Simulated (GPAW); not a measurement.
# Li2S (Fm-3m) in GPAW: settings compared

The runs below take Li2S through band structure, single point, with LDA, TB-mBJ.

All numbers are computed with GPAW 26.7.0; they aren't measurements. Logs are shortened: lines on timing, memory, paths and dates and some standing lists are left out, and cuts for length are marked. The log counts tension as positive stress, the text compression.

### 1 The structure

It takes space group Fm-3m (No. 225, cubic). Conventional cell: a = 5.689 Å, b = 5.689 Å, c = 5.689 Å, α = 90.00°, β = 90.00°, γ = 90.00°. Around S (site symmetry m-3m) lie 8 Li at 2.46 Å. Li (site symmetry -43m) is surrounded by 4 S at 2.46 Å.

### 2 Band structure, LDA

run.py

```python
from ase import Atoms
from ase.dft.bandgap import bandgap
from ase.io import write
from ase.units import GPa
from gpaw import GPAW, PW

atoms = Atoms(['S', 'Li', 'Li'],
              cell=[[0.0, 2.8445, 2.8445],
                    [2.8445, 0.0, 2.8445],
                    [2.8445, 2.8445, 0.0]],
              scaled_positions=[[0.0, 0.0, 0.0],
                                [0.75, 0.75, 0.75],
                                [0.25, 0.25, 0.25]],
              pbc=True)

calc = GPAW(mode=PW(800),
            xc='LDA',
            kpts={'size': (8, 8, 8), 'gamma': True},
            occupations={'name': 'fermi-dirac', 'width': 0.05},
            nbands=12,
            convergence={'density': 1e-05, 'energy': 1e-05},
            maxiter=150,
            txt='gpaw.txt')
atoms.calc = calc
energy = atoms.get_potential_energy()
forces = atoms.get_forces()
stress = atoms.get_stress()
calc.write('gs.gpw')
write('result.traj', atoms)
print(f'Energy: {energy:.6f} eV')
print('Forces (eV/A):')
print(forces.round(4))
print('Stress (GPa):', (stress / GPa).round(3))
print('Fermi level:', round(calc.get_fermi_level(), 4), 'eV')
print(f'Gap: {bandgap(calc)[0]:.4f} eV, direct: {bandgap(calc, direct=True)[0]:.4f} eV')

path = atoms.cell.bandpath('GXWKGLUWLK,UX', npoints=80, eps=1e-4)
bs_calc = calc.fixed_density(kpts=path, symmetry='off', nbands=22,
                             convergence={'bands': 'CBM+6.0', 'eigenstates': 1e-6}, txt='bands.txt')
bs = bs_calc.band_structure()
bs.write('bs.json')
print(f'Gap on the path: {bandgap(bs_calc)[0]:.4f} eV')
```

Potentials or basis: the program's PAW data sets (release 1.2.1) made for this functional, pw.

Launch:

```console
$ OMP_NUM_THREADS=1 python run.py
```

gpaw.txt:

```text
__  _  _
 | _ |_)|_||  |
 |__||  | ||/\| - 26.7.0

Input parameters:
  mode=PW(ecut=800.0),
  convergence={'density': 1e-05, 'energy': 1e-05},
  kpts=MonkhorstPack(size=(8, 8, 8), gamma=True),
  maxiter=150,
  nbands=12,
  occupations=Occupations(name='fermi-dirac', width=0.05),
  xc=XC(name='LDA')

Diagonalizing LCAO Hamiltonian
Converting LCAO to pw mode

                    Li

           Li

       S

Atoms  # Å, Bohr magnetons
|   | symbol |        x |        y |        z |    initial magnetic moments |
|---|--------|----------|----------|----------|-----------------------------|
| 0 |      S | 0.000000 | 0.000000 | 0.000000 | ( 0.0000,  0.0000,  0.0000) |
| 1 |     Li | 4.266750 | 4.266750 | 4.266750 | ( 0.0000,  0.0000,  0.0000) |
| 2 |     Li | 1.422250 | 1.422250 | 1.422250 | ( 0.0000,  0.0000,  0.0000) |

Unit cell  # Å
| periodic |        x |        y |        z |  lengths |    angles |
|----------|----------|----------|----------|----------|-----------|
|      yes | 0.000000 | 2.844500 | 2.844500 | 4.022730 | 60.000000 |
|      yes | 2.844500 | 0.000000 | 2.844500 | 4.022730 | 60.000000 |
|      yes | 2.844500 | 2.844500 | 0.000000 | 4.022730 | 60.000000 |

Number of symmetries: 48
Symmetry operations  # r_c * U_cc + t_c -> r_c
|    | kind |            matrix            |
|----|------|------------------------------|
|  0 |  σ   |  1, 0, 0,  1, 0,-1,  1,-1, 0 |
|  1 |  C2  |  1, 0, 0,  1,-1, 0,  1, 0,-1 |
|  2 |  E   |  1, 0, 0,  0, 1, 0,  0, 0, 1 |
|  3 |  σ   |  1, 0, 0,  0, 0, 1,  0, 1, 0 |
|  4 |  C4  |  1, 0,-1,  1, 0, 0,  1,-1, 0 |
|  5 |  S6  |  1, 0,-1,  1,-1, 0,  1, 0, 0 |
|  6 |  σ   |  1, 0,-1,  0, 1,-1,  0, 0,-1 |
|  7 |  C3  |  1, 0,-1,  0, 0,-1,  0, 1,-1 |
|  8 |  S6  |  1,-1, 0,  1, 0, 0,  1, 0,-1 |
|  9 |  C4  |  1,-1, 0,  1, 0,-1,  1, 0, 0 |
| 10 |  C3  |  1,-1, 0,  0,-1, 1,  0,-1, 0 |
| 11 |  σ   |  1,-1, 0,  0,-1, 0,  0,-1, 1 |
| 12 |  σ   |  0, 1, 0,  1, 0, 0,  0, 0, 1 |
| 13 |  C4  |  0, 1, 0,  0, 1,-1, -1, 1, 0 |
| 14 |  C3  |  0, 1, 0,  0, 0, 1,  1, 0, 0 |
| 15 |  S6  |  0, 1, 0, -1, 1, 0,  0, 1,-1 |
| 16 |  C2  |  0, 1,-1,  1, 0,-1,  0, 0,-1 |
| 17 |  σ   |  0, 1,-1,  0, 1, 0, -1, 1, 0 |
| 18 |  S4  |  0, 1,-1,  0, 0,-1,  1, 0,-1 |
| 19 |  C4  |  0, 1,-1, -1, 1, 0,  0, 1, 0 |
| 20 |  C3  |  0, 0, 1,  1, 0, 0,  0, 1, 0 |
| 21 |  σ   |  0, 0, 1,  0, 1, 0,  1, 0, 0 |
| 22 |  S6  |  0, 0, 1,  0,-1, 1, -1, 0, 1 |
| 23 |  C4  |  0, 0, 1, -1, 0, 1,  0,-1, 1 |
| 24 |  S4  |  0, 0,-1,  1, 0,-1,  0, 1,-1 |
| 25 |  C3  |  0, 0,-1,  0, 1,-1,  1, 0,-1 |
| 26 |  C2  |  0, 0,-1,  0,-1, 0, -1, 0, 0 |
| 27 |  S6  |  0, 0,-1, -1, 0, 0,  0,-1, 0 |
| 28 |  S4  |  0,-1, 1,  1,-1, 0,  0,-1, 0 |
| 29 |  C4  |  0,-1, 1,  0, 0, 1, -1, 0, 1 |
| 30 |  C2  |  0,-1, 1,  0,-1, 0,  1,-1, 0 |
| 31 |  σ   |  0,-1, 1, -1, 0, 1,  0, 0, 1 |
| 32 |  C3  |  0,-1, 0,  1,-1, 0,  0,-1, 1 |
| 33 |  S6  |  0,-1, 0,  0, 0,-1, -1, 0, 0 |
| 34 |  S4  |  0,-1, 0,  0,-1, 1,  1,-1, 0 |
| 35 |  C2  |  0,-1, 0, -1, 0, 0,  0, 0,-1 |
| 36 |  C2  | -1, 1, 0,  0, 1, 0,  0, 1,-1 |
| 37 |  S6  | -1, 1, 0,  0, 1,-1,  0, 1, 0 |
| 38 |  S4  | -1, 1, 0, -1, 0, 1, -1, 0, 0 |
| 39 |  C3  | -1, 1, 0, -1, 0, 0, -1, 0, 1 |
| 40 |  S6  | -1, 0, 1,  0, 0, 1,  0,-1, 1 |
| 41 |  C2  | -1, 0, 1,  0,-1, 1,  0, 0, 1 |
| 42 |  C3  | -1, 0, 1, -1, 1, 0, -1, 0, 0 |
| 43 |  S4  | -1, 0, 1, -1, 0, 0, -1, 1, 0 |
| 44 |  C2  | -1, 0, 0,  0, 0,-1,  0,-1, 0 |
| 45 |  i   | -1, 0, 0,  0,-1, 0,  0, 0,-1 |
| 46 |  σ   | -1, 0, 0, -1, 1, 0, -1, 0, 1 |
| 47 |  C2  | -1, 0, 0, -1, 0, 1, -1, 1, 0 |

BZ-sampling:
  Number of BZ points: 512
  Number of IBZ points: 29

  Monkhorst-Pack size: [8, 8, 8]
  Monkhorst-Pack shift: [0.0625, 0.0625, 0.0625]

K-points  # in reciprocal-cell coordinates
|     |                                coordinates |     weight |
|-----|--------------------------------------------|------------|
|   0 | (  0.00000000,   0.00000000,   0.00000000) | 0.00195312 |
|   1 | (  0.12500000,   0.12500000,   0.00000000) | 0.01171875 |
|   2 | (  0.12500000,   0.12500000,   0.12500000) | 0.01562500 |
|   3 | (  0.25000000,   0.12500000,   0.12500000) | 0.02343750 |
|   4 | (  0.25000000,   0.25000000,   0.00000000) | 0.01171875 |
|   5 | (  0.25000000,   0.25000000,   0.12500000) | 0.04687500 |
|   6 | (  0.25000000,   0.25000000,   0.25000000) | 0.01562500 |
|   7 | (  0.37500000,   0.25000000,  -0.37500000) | 0.04687500 |
|   8 | (  0.37500000,   0.25000000,   0.12500000) | 0.04687500 |
|   9 | (  0.37500000,   0.25000000,   0.25000000) | 0.04687500 |
| ... |                                            |            |
|  28 | (  0.50000000,   0.50000000,   0.50000000) | 0.00781250 |

Plane wave coefficients: 2421
Cutoff: 800.0 eV

Spin-components: 1 (collinear spins)
Bands:           12
Projectors:      11
Spin-degeneracy: 2
Datatype:        complex128

Parallelization:
  kpt:    1
  domain: 1
  band:   1

Density:
  Valence electrons: 8.0
  Components: 1
  Grid points: [27 27 27]
  Charge: 0.0  # |e|

Potential:
  Grid points: [27 27 27]

species:
  S:
    name:    Sulfur
    Z:       16.0
    valence: 6
    core:    10
    charge:  0.0  # [|e|]
    compensation charges:
      type: gauss
      rc: 0.24  # [Å]
      lmax: 2
    cutoffs:
      filter: 1.77  # [Å]
      core: 1.66  # [Å]
    projectors
    | kind |    occ | energy [eV] | rcut [Å] |
    |------|--------|-------------|----------|
    |   3s |  2.000 |     -17.278 |    0.974 |
    |   3p |  4.000 |      -7.106 |    0.979 |
    |    s |        |       9.933 |    0.974 |
    |    p |        |      20.105 |    0.979 |
    |    d |        |       0.000 |    0.900 |

    Using partial waves for S as LCAO basis

  Li:
    name:    Lithium
    Z:       3.0
    valence: 1
    core:    2
    charge:  0.0  # [|e|]
    compensation charges:
      type: gauss
      rc: 0.33  # [Å]
      lmax: 2
    cutoffs:
      filter: 1.91  # [Å]
      core: 2.55  # [Å]
    projectors
    | kind |    occ | energy [eV] | rcut [Å] |
    |------|--------|-------------|----------|
    |   2s |  1.000 |      -2.874 |    1.058 |
    |   2p |  0.000 |      -1.126 |    1.058 |
    |    s |        |      24.338 |    1.058 |

    Using partial waves for Li as LCAO basis

Reference energy: -11223.801535  # eV

eigensolver:
  PPCG
  Converge bands: occupied
  niter=2

density mixing:
  MSR1-Mixer
  Pratt-step length: 0.05
  Maximum mixing coefficient: 0.75
  Old densities: 10
  SVD Regularization: 0.005
  Good broyden scale: 1.0
  Trust region scale: 1.0
  Backstep threshold: 4.0
  History deletion threshold: 6.0
  Fourier metric: weight=20.0, sigma=0.015

occupation numbers:
  Fermi-Dirac:
    width: 0.0500  # eV

poisson solver:
  ecut: 6400.0  # eV

xc functional:
  name: None

convergence criteria:
- Maximum integral of absolute [dens]ity change: 1e-05 electrons / valence electron
- Maximum [total energy] change in last 3 cyles: 1e-05 eV / valence electron
- Maximum integral of absolute [eigenst]ate change: 4e-08 eV^2 / valence electron
maximum number of iterations: 150

SCF iterations
|iter     | |      energy | eigst |  dens |
|---------|-|-------------|-------|-------|
|iter:   1| |  -12.995223 | -0.34 |       |
|iter:   2| |  -12.979733 | -2.34 | -0.97 |
|iter:   3| |  -12.910747 | -2.45 | -1.00 |
|iter:   4| |  -12.911322 | -3.80 | -1.63 |
|iter:   5| |  -12.911234 | -4.36 | -2.26 |
|iter:   6| |  -12.911264 | -5.50 | -3.16 |
|iter:   7| |  -12.911268c| -6.60 | -3.63 |
|iter:   8| |  -12.911268c| -7.60c| -4.82 |
|iter:   9| |  -12.911268c| -8.21c| -5.21c|

Converged in 9 steps
Energy contributions relative to reference atoms: (reference = -11223.801535)

Energy contributions:
  Kinetic:          13.525742
  Coulomb:         -13.323206
  Zero:              0.075790
  External:          0.000000
  Xc:              -13.189594
  Entropy:          -0.000000
  Spinorbit:         0.000000
  ----------------------------
  Free energy:     -12.911268
  Extrapolated:    -12.911268

dipole moment: (-18.166850, -18.166850, -18.166850)  # |e|*Ang

Fermi level: 3.096
Eigenvalues  # (at kpt = [0.000, 0.000, 0.000])
| band index |      eig [eV] | occ [0-2] |
|------------|---------------|-----------|
|          0 |        -9.735 |     2.000 |
|          1 |         1.299 |     2.000 |
|          2 |         1.299 |     2.000 |
|          3 |         1.299 |     2.000 |
|          4 |         5.357 |     0.000 |
|          5 |         7.295 |     0.000 |
|          6 |         7.295 |     0.000 |
|          7 |         7.295 |     0.000 |
|          8 |        13.485 |     0.000 |
|          9 |        13.485 |     0.000 |
|         10 |        13.485 |     0.000 |
|         11 |        18.302 |     0.000 |

Gap: 3.162 eV
Transition (v -> c):
  (s=0, k=0, n=3, [0.00, 0.00, 0.00]) -> (s=0, k=24, n=4, [0.50, 0.50, 0.00])
Direct/indirect transitions are different
Direct gap: 4.058 eV
Transition at: (s=0, k=0, n=3, [0.00, 0.00, 0.00])

Forces  # eV/Ang
|       x |        y |        z |
|---------|----------|----------|
| 0.00000 | -0.00000 |  0.00000 |  # S    0
| 0.00000 | -0.00000 | -0.00000 |  # Li   1
| 0.00000 |  0.00000 |  0.00000 |  # Li   2

Stress tensor  # eV/Ang^3
|        x |         y |         z |
|----------|-----------|-----------|
| 0.012081 |  0.000000 |  0.000000 |
| 0.000000 |  0.012081 | -0.000000 |
| 0.000000 | -0.000000 |  0.012081 |

# Writing to gs.gpw (mode='')
```

Wall time 36 s (1 thread of Arm Neoverse V2, shared host); peak memory 0.3 GiB.

What came out:

```yaml
Free_energy: -12.9113 eV
Pressure: -1.9 GPa
Band_gap_on_the_k_mesh: 3.16 eV, indirect (least direct gap 4.06 eV)
Band_gap_along_the_path: 3.16 eV, indirect (least direct gap 4.06 eV)
```

Levels at the corners of the path, in eV from the valence-band top:
```
point  band 1  band 2  band 3  band 4  band 5  band 6  band 7  band 8
    Γ  -11.03    0.00    0.00    0.00    4.06    6.00    6.00    6.00
    X  -10.46   -2.22   -1.48   -1.48    3.16    6.97   10.87   10.87
    W  -10.44   -1.88   -1.88   -1.85    5.32    7.04    8.76    8.76
    K  -10.46   -2.15   -2.02   -1.20    4.39    7.92    9.23    9.39
    Γ  -11.03    0.00    0.00    0.00    4.06    6.00    6.00    6.00
    L  -10.59   -2.97   -0.53   -0.53    5.92    6.37    6.37    8.22
    U  -10.46   -2.15   -2.02   -1.20    4.39    7.92    9.23    9.39
    W  -10.44   -1.88   -1.88   -1.85    5.32    7.04    8.76    8.76
    L  -10.59   -2.97   -0.53   -0.53    5.92    6.37    6.37    8.22
    K  -10.46   -2.15   -2.02   -1.20    4.39    7.92    9.23    9.39
    U  -10.46   -2.15   -2.02   -1.20    4.39    7.92    9.23    9.39
    X  -10.46   -2.22   -1.48   -1.48    3.16    6.97   10.87   10.87
```

### 3 Single point, TB-mBJ

run.py

```python
from ase import Atoms
from ase.dft.bandgap import bandgap
from ase.io import write
from gpaw import GPAW, PW

atoms = Atoms(['S', 'Li', 'Li'],
              cell=[[0.0, 2.8445, 2.8445],
                    [2.8445, 0.0, 2.8445],
                    [2.8445, 2.8445, 0.0]],
              scaled_positions=[[0.0, 0.0, 0.0],
                                [0.75, 0.75, 0.75],
                                [0.25, 0.25, 0.25]],
              pbc=True)

calc = GPAW(mode=PW(800),
            xc='TB09',
            kpts={'size': (8, 8, 8), 'gamma': True},
            occupations={'name': 'fermi-dirac', 'width': 0.05},
            nbands=12,
            convergence={'density': 1e-05, 'energy': 1e-05},
            eigensolver='cg',
            maxiter=150,
            txt='gpaw.txt')
atoms.calc = calc
energy = atoms.get_potential_energy()
calc.write('gs.gpw')
write('result.traj', atoms)
print('Fermi level:', round(calc.get_fermi_level(), 4), 'eV')
print(f'Gap: {bandgap(calc)[0]:.4f} eV, direct: {bandgap(calc, direct=True)[0]:.4f} eV')
```

Potentials or basis: GPAW PAW data sets for LDA (gpaw-data 1.2.1), pw.

Launch:

```console
$ OMP_NUM_THREADS=1 python run.py
```

Wall time 58 s (1 thread of Arm Neoverse V2, shared host); peak memory 0.21 GiB.

It converged, with:

```
Band gap on the k mesh : 4.77 eV, indirect (least direct gap 5.68 eV)
```

Levels at points of the mesh, in eV from the valence-band top:
```tsv
k point	band 2	band 3	band 4	band 5	band 6	band 7
(0.00, 0.00, 0.00)	0.00	0.00	0.00	5.68	7.19	7.19
(0.50, 0.50, 0.00)	-2.06	-1.27	-1.27	4.77	7.72	12.74
(0.50, 0.50, 0.50)	-2.61	-0.46	-0.46	7.11	7.59	7.59
```

Caveat: a model potential gives levels but no total energy; the PAW data sets were made with another functional, which shifts forces and pressure a little. A k mesh can miss the band edges.

### 4 The reference run

An earlier run on the cell as given: functional PBEsol; potentials or basis PAW data sets generated in the run's folder for this functional; cutoff 800 eV; basis pw; k mesh 8 × 8 × 8; occupations fermi-dirac, width 0.05 eV; no spin polarisation.

* Pressure: -0.6 GPa
* Band gap on the k mesh: 3.21 eV, indirect (least direct gap 4.11 eV)

### 5 Overview

```csv
task,level,potentials or basis,band path,band points,gap on the mesh (eV),pressure (GPa)
band structure,LDA,"the program's PAW data sets (release 1.2.1) made for this functional, pw","GXWKGLUWLK,UX",80,3.16,-1.9
single point,TB-mBJ,"GPAW PAW data sets for LDA (gpaw-data 1.2.1), pw",-,-,4.77,-
single point,PBEsol,"PAW data sets generated in the run's folder for this functional, pw",-,-,3.21,-0.6
```

Alike in all rows: no spin polarisation; cell as given; k mesh 8 × 8 × 8; cutoff (eV) 800; smearing fermi-dirac 0.05 eV.

Caveats: a model potential gives levels but no total energy (some runs); the PAW data sets were made with another functional, which shifts forces and pressure a little (some runs).

Total energies depend on the potentials used, so only differences within one code and one set of settings carry meaning.
